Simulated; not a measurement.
## Convergence of TlF

```xyz
2
Lattice="0.0000 2.7475 3.0400 2.5900 0.0000 3.0400 2.5900 2.7475 0.0000" Properties=species:S:1:pos:R:3 pbc="T T T"
Tl    0.0000    0.0000    0.0000
F     2.5900    2.7475    3.0400
```

Atoms are numbered in the order listed.

The cell comes from COD entry 1010462, which wasn't checked; take it as a given geometry. It is an old determination, and later ones may differ.

No spin–orbit coupling, which matters for the heavy atoms here.

The calculation used DFT, PBE, PAW with the program's default frozen-core files, scalar-relativistic.

Sampling and basis: a Γ-centred 9×9×9 k mesh, Fermi–Dirac smearing of 0.01 eV, cutoff 420 eV, no spin polarisation. One setting is then changed at a time.

| k mesh | free energy less the base's (meV/atom) | P (GPa) | gap on the mesh (eV) | Vzz Tl1 (10²¹ V/m²) |
| --- | --- | --- | --- | --- |
| 9×9×9 (base) | 0.0 | 3.81 | 2.267 | 14.69 |
| 3×3×3 | -14.2 | 3.50 | 4.204 | 14.97 |
| 4×4×4 | 3.2 | 3.91 | 1.926 | 14.64 |
| 7×7×7 | 0.0 | 3.81 | 2.474 | 14.69 |
| 13×13×13 | 0.0 | 3.81 | 2.096 | 14.69 |

Run times: 5 timed runs behind this (inputs of 2 atoms) needed 1.2 to 31 s of wall time each (median 1.7 s), on one thread (processor not recorded). The program was a development build.
